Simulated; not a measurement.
## Which way does CsBr + HgI ⇌ CsI + HgBr run?

Plane-wave DFT with scalar-relativistic PAW potentials, cutoff 420 eV, Γ-centred meshes chosen by cell and gap, Gaussian smearing with energies taken to zero width. Every cell was relaxed (cell and atoms) in a run of its own, within the symmetry of its start. Functional: PBEsol.

Total energies hold large constants for each element; a whole number of eV per atom of each element is taken off below, which cancels in a balanced reaction.

```csv
compound,lowest structure computed,structures tried,V (Å³/atom),gap on mesh (eV),"E (eV per formula unit, common shift removed)"
CsBr,Fm-3m,2,46.41,4.34,-3.8404
HgI,I4/mmm,3,34.16,1.32,-0.7778
CsI,Pm-3m,2,45.66,3.85,-3.1728
HgBr,I4/mmm,1,29.68,1.95,-1.2863
```

Work out the reaction energy at 0 K.

ΔE = E(CsI) + E(HgBr) − E(CsBr) − E(HgI) = 0.159 eV, or 15 kJ per mole of reaction (40 meV/atom). The left side is lower: Cs takes Br and Hg takes I. Pauling's electronegativities (Cs 0.79, Hg 2.0; Br 2.96, I 2.66) would pair Cs with Br, the most ionic bond; the result follows that. All four are computed as solids; where they are solids at ordinary conditions entropy changes little. A lower structure that wasn't tried would shift the value, and mixed crystals may lie lower than either side. This functional puts CsBr lowest in Fm-3m, which isn't its usual phase at room temperature.

Spin-orbit coupling is left out, which matters for the bands of heavy elements.

Time and hardware: 4 timed runs behind this (PBEsol cell relaxation; inputs of 2 to 6 atoms) took 9.1 to 61 s of wall time each, on 1 to 2 threads of various Arm Neoverse and Intel Xeon processors. Launch command of the longest: `dft run input.yaml --threads 1 --pin off --max-ram 2560MiB --backend cpu --events-out ev --progress --plain --runs-dir out`. The hosts were shared with other jobs. The program was a development build.
